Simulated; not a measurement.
## SrO: stiffness from a series of strains

```
CELL_PARAMETERS angstrom
0.00000 2.56980 2.56980
2.56980 0.00000 2.56980
2.56980 2.56980 0.00000
ATOMIC_POSITIONS crystal
Sr 0.00000 0.00000 0.00000
O 0.50000 0.50000 0.50000
```

Atom numbers follow the list: Sr1, O2.

The cell comes from COD entry 1100027, which wasn't checked; take it as a given geometry. It is an old determination, and later ones may differ.

The calculation used DFT, LDA, all-electron LAPW, scalar-relativistic.

The runs use a Γ-centred 8×8×8 k mesh, Fermi–Dirac smearing of 0.02 eV, basis error target 0.25 meV/atom, no spin polarisation.

The strain is applied along the Cartesian axes of the cell as listed (the other components stay zero). Fractional coordinates are held (clamped ions).

σ is the change of stress from the unstrained cell, whose pressure is -4.17 GPa (positive in compression); in σ tension is positive, so slopes are stress–strain coefficients at that pressure.

Only quantities that a quadratic follows smoothly over the whole series are listed; rougher ones are left out.

| εzz | σzz (GPa) | σxx (GPa) |
| --- | --- | --- |
| -0.0300 | -6.13 | -1.44 |
| -0.0200 | -3.81 | -0.94 |
| -0.0100 | -1.78 | -0.46 |
| 0.0000 | 0.00 | 0.00 |
| 0.0200 | 2.88 | 0.85 |
| 0.0300 | 4.04 | 1.25 |

(1) Fit the series and read off the stiffness at zero strain.

(2) One run, at εzz = 0.0100, is withheld. Predict its row.

Results:

(1) Least-squares fits y = p0 + p1 x + p2 x² to the rows give σzz (GPa): p1 = 169, p2 = -1200; σxx (GPa): p1 = 44.8, p2 = -100. So C11 = 169 GPa and C12 = 45 GPa, which gives B = (C11 + 2 C12)/3 = 86 GPa.

(2) The fits give 1.58, 0.44; the run gave 1.55, 0.44.

Time and hardware: 7 timed runs behind this (inputs of 2 atoms) took 9.1 to 9.7 s of wall time each (median 9.6 s), on one thread of Arm Neoverse V2 or Intel Xeon Platinum 8488C (Sapphire Rapids). Launch command: `dft run input.yaml --threads 1 --pin off --max-ram 3072MiB --backend cpu --events-out ev --progress --plain --runs-dir out`. The hosts were shared with other jobs. The program was a development build.
